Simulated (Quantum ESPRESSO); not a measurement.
CSO in Quantum ESPRESSO: the effect of functional

Crystal: CSO.

```xyz
3
Lattice="3.2940 1.9018 2.0235 -3.2940 1.9018 2.0235 0.0000 -3.8036 2.0235" Properties=species:S:1:pos:R:3 pbc="T T T"
S     0.0000    0.0000    3.2842
O     0.0000    0.0000    6.0189
C     0.0000    0.0000    4.8425
```

The cell comes from a database or a generator and needn't be the stable form of this composition.

Alike in all runs:

```yaml
Program: Quantum ESPRESSO 7.5
Task: dielectric tensor
Cutoff: 1143 eV
Density_cutoff: 4572 eV
k_mesh: 6 × 6 × 6, shifted
Occupations: fermi-dirac, width 0.05 eV
Spin: no spin polarisation
```

**Question.** One run gave: pressure -2.3 GPa; largest force 1.36 eV/Å; dielectric constant 2.22 mean. Which functional did it use?
A. BLYP
B. WC
C. PBEsol
D. AM05
E. LDA

**Answer.** E.

| functional | potentials or basis | pressure (GPa) | largest force (eV/Å) | dielectric constant (mean) |
| --- | --- | --- | --- | --- |
| LDA | PseudoDojo 0.4.1 SR LDA standard | -2.3 | 1.36 | 2.22 |
| PBEsol | PseudoDojo 0.4.1 SR PBEsol standard | -0.7 | 1.05 | 2.19 |
| WC | PseudoDojo 0.4.1 SR PBE standard | -0.4 | 1.10 | 2.18 |
| BLYP | PseudoDojo 0.4.1 SR PBE standard | 1.1 | 0.92 | 2.19 |
| AM05 | PseudoDojo 0.4.1 SR PBE standard | -0.3 | 1.08 | 2.18 |

Caveats: the potentials were made for another functional, which shifts forces and pressure (some runs); forces of over 1 eV/Å show positions far from the minimum, so gaps and moduli don't describe the material at rest (some runs).

Cost: 5 timed runs behind this (inputs of 3 atoms) needed 13 to 15 min of wall time each (median 14 min), on one thread of Intel Xeon at 2.5 GHz (Skylake/Cascade Lake). The hosts were shared, so the times are rough.
